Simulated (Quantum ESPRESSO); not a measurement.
Crystal: NbC (Niobocarbide).

```
Nb C
1.0
     0.00000    2.23455    2.23455
     2.23455    0.00000    2.23455
     2.23455    2.23455    0.00000
Nb C
1 1
Direct
  0.00000 0.00000 0.00000
  0.50000 0.50000 0.50000
```

Base run:

| Item | Value |
| --- | --- |
| Program | Quantum ESPRESSO 7.5 |
| Functional | optB88-vdW |
| Potentials or basis | SG15 PBE 1.2 |
| Cutoff | 1197 eV |
| Density cutoff | 4789 eV |
| k mesh | 10 × 10 × 10 |
| Occupations | fermi-dirac, width 0.05 eV |
| Spin | no spin polarisation |

Its results: band gap on the k mesh none (metal or under the smearing width); pressure 4.7 GPa.

After a change of settings the same cell gave: band gap on the k mesh none (metal or under the smearing width); pressure -4.3 GPa. Which change was it?
A. functional from optB88-vdW to LDA
B. functional from optB88-vdW to PBEsol
C. functional from optB88-vdW to SCAN; k mesh from 10 × 10 × 10 to 8 × 8 × 8
D. functional from optB88-vdW to AM05

D.

Caveats: the potentials were made for another functional, which shifts forces and pressure.

Runs at the PBE level aren't shown here.

Time and hardware: 9 timed runs behind this (inputs of 2 atoms) needed 36 s to 6.1 min of wall time each (median 44 s), on one thread of Arm Neoverse V2. Of these: LDA band structure, 36 s; SCAN band structure, 6.1 min. The times give a sense of scale, and aren't a controlled comparison. The hosts were shared, so the times are rough.
